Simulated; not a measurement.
## How the gradients follow the element M in K3TaS4 and its analogues

Computed with an electronic-structure code: DFT, PBE, plane waves and PAW, scalar-relativistic, 420 eV cutoff. The cells come from the COD and the Materials Project (computed, not necessarily observed phases), with the atoms as given or relaxed (PBE, cell held). Forces reach 0.2 eV/Å in them. Spin–orbit coupling is left out, which moves gradients at and beside heavy atoms (Cs, Ta) by some per cent and at some sites by far more. All compounds take space group Pnma with the same Wyckoff sites and nearly the same cell shape, and differ in the element M (K, Rb, Cs). Sites are named by their Wyckoff letter. V_zz in 10²¹ V/m².

```json
{"M": "K", "compound": "K3TaS4", "source": "COD, relaxed", "cell edges (Å)": "9.315, 10.849, 9.407", "first shell of S on d": "1 Ta at 2.28 Å; also 2 K at 3.25–3.31 Å", "S on d: V_zz (η)": "?", "Ta on c: V_zz (η)": "?", "M on d: V_zz (η)": "?"}
{"M": "Rb", "compound": "Rb3TaS4", "source": "MP", "cell edges (Å)": "9.648, 11.128, 9.740", "first shell of S on d": "1 Ta at 2.27 Å", "S on d: V_zz (η)": "-0.94 (0.07)", "Ta on c: V_zz (η)": "-3.25 (0.81)", "M on d: V_zz (η)": "2.99 (0.54)"}
{"M": "Cs", "compound": "Cs3TaS4", "source": "COD, relaxed", "cell edges (Å)": "9.920, 11.507, 9.941", "first shell of S on d": "1 Ta at 2.28 Å", "S on d: V_zz (η)": "-0.97 (0.21)", "Ta on c: V_zz (η)": "-3.53 (0.80)", "M on d: V_zz (η)": "5.28 (0.33)"}
```

Question: Estimate the values withheld for K3TaS4.

Answer: S on d: -0.87 (0.02); Ta on c: -3.62 (0.88); K on d: 1.24 (0.82).

Cost: 3 timed runs behind this (inputs of 32 atoms) took 2.9 to 5.2 min of wall time each, on 1 to 4 threads of various Arm Neoverse processors. Launch command of the longest: `dft run input.yaml --threads 1 --pin off --max-ram 3072MiB --backend cpu --events-out ev --progress --plain --runs-dir out`. The hosts were shared with other jobs. The program was a development build.
